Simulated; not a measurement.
## Does RbLiS in P4/nmm form from Li2S and Rb2S?

Plane-wave DFT with scalar-relativistic PAW potentials, cutoff 420 eV, Γ-centred meshes chosen by cell and gap, Gaussian smearing with energies taken to zero width. Every cell was relaxed (cell and atoms) in a run of its own, within the symmetry of its start. Functional: PBEsol.

The ternary relaxed to P4/nmm, 6 atoms in the computed cell, a = 4.363 Å, c = 7.194 Å; sites (symmetry × multiplicity) Rb 4mm × 2, Li -4m2 × 2, S 4mm × 2.

Total energies hold large constants for each element; a whole number of eV per atom of each element is taken off below, which cancels in a balanced reaction.

| compound | lowest structure computed | structures tried | V (Å³/atom) | gap on mesh (eV) | E (eV per formula unit, common shift removed) |
| --- | --- | --- | --- | --- | --- |
| RbLiS | P4/nmm | 1 | 22.83 | 2.87 | -3.5586 |
| Li2S | Fm-3m | 1 | 15.07 | 3.20 | -3.9613 |
| Rb2S | Fm-3m | 1 | 37.65 | 2.00 | -2.9720 |

Question: Balance the reaction and work out its energy at 0 K.

Answer: The balance is 1/2 Li2S + 1/2 Rb2S → RbLiS. ΔE = -0.092 eV per formula unit, -31 meV/atom, and the volume changes by -13.4 %. The ternary lies below these binaries, so it can form from them; whether it is stable also hangs on other ternaries and on other oxidation states, which this balance leaves out. Against the elements it is bound by 1.23 eV/atom, 40 times the size of this reaction energy: most of the binding is already in the binaries, and stability is decided by the small rest. A lower form of a binary that wasn't tried would raise the value, and a lower form of the ternary would lower it.

Cost: 6 timed runs behind this took 1.2 to 7.7 s of wall time each (median 3.2 s), on 1 to 8 threads of Arm Neoverse V2 or Intel Xeon Platinum 8488C (Sapphire Rapids), where recorded. Launch command of the longest: `dft run input.yaml --threads 4 --pin off --max-ram 9216MiB --backend cpu --events-out ev --progress --plain --runs-dir out`. Some hosts were shared, so the times are rough. The program was a development build.
